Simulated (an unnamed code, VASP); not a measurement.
**Two plane-wave programs on Al2Ru**

File INCAR:

```
SYSTEM = Al2Ru
  PREC = Accurate
  ENCUT = 520
  EDIFF = 1E-7
  ISMEAR = -1
  SIGMA = 0.05
  LREAL = .FALSE.
  LASPH = .TRUE.
  NELM = 80
  ALGO = Normal
  ISIF = 2
  LWAVE = .FALSE.
  LCHARG = .FALSE.
  GGA = PE
  NBANDS = 17
```

The input KPOINTS:

```
regular mesh
0
G
  12 12 12
  0 0 0
```

The input POSCAR:

```
Al2Ru
1.0
   -1.5499486761      1.5499486761      4.1934704705
    1.5499486761     -1.5499486761      4.1934704705
    1.5499486761      1.5499486761     -4.1934704705
Ru Al
1 2
Direct
    0.0000000000      0.0000000000      0.0000000000
    0.3407978100      0.3407978100      0.0000000000
    0.6592021900      0.6592021900      0.0000000000
```

input.yaml

```yaml
crystal:
  lattice:
    - [-1.5499486761, 1.5499486761, 4.1934704705]
    - [1.5499486761, -1.5499486761, 4.1934704705]
    - [1.5499486761, 1.5499486761, -4.1934704705]
  atoms:
    - { symbol: Ru, position: [0.0, 0.0, 0.0] }
    - { symbol: Al, position: [0.34079781, 0.34079781, 0.0] }
    - { symbol: Al, position: [0.65920219, 0.65920219, 0.0] }
hamiltonian:
  xc: pbe
  pseudopotentials: { kind: paw }
kpoints:
  mp_grid: { grid: [12, 12, 12] }
scf:
  occupations: { method: fermi_dirac, width: 0.05 }
output:
  forces: true
  stress: true
  eigenvalues: true
```

Change from the starting cell: volume scaled by 0.98.

Alike in both runs: task single point; functional PBE; k mesh 12 × 12 × 12; occupations fermi-dirac, width 0.05 eV; no spin polarisation.

```csv
,VASP,unnamed code
version,VASP 6.6.1,unnamed code
potentials or method,"VASP PAW PBE potentials, release 64 (Ru_pv, Al)",unnamed-code PAW
plane-wave cutoff (eV),520,420
valence electrons in the cell,20,22
```

VASP gave:

```
gap on the k mesh at the Fermi level (eV)       : none
pressure (GPa)                                  : 7.9
largest component of the traceless stress (GPa) : 0.50
rms of the force components (eV/Å)              : 0.058
```

**Question.** What did the unnamed code give for the same quantities?

**Answer.** gap on the k mesh at the Fermi level (eV): none; pressure (GPa): 8.0; largest component of the traceless stress (GPa): 0.49; rms of the force components (eV/Å): 0.057.

Atom by atom the forces differ by 0.001 eV/Å (rms over components). A gap of «none» marks a metal or a gap that the smearing closes. The functional is the same, so the differences come from potentials, cutoffs and numerics. The two sets of potentials don't hold the same shells in valence.

Time and hardware:

- unnamed code: 3.5 s of wall time on 2 threads of an Intel Xeon at 2.7 GHz, started by `dft run input.yaml --threads 2 --pin off --max-ram 5120MiB --backend cpu --events-out ev --progress --plain --runs-dir out`.

Each run was timed once on a host shared with other jobs, which can slow it. A run may also have computed things that aren't shown. The unnamed code was a development build.
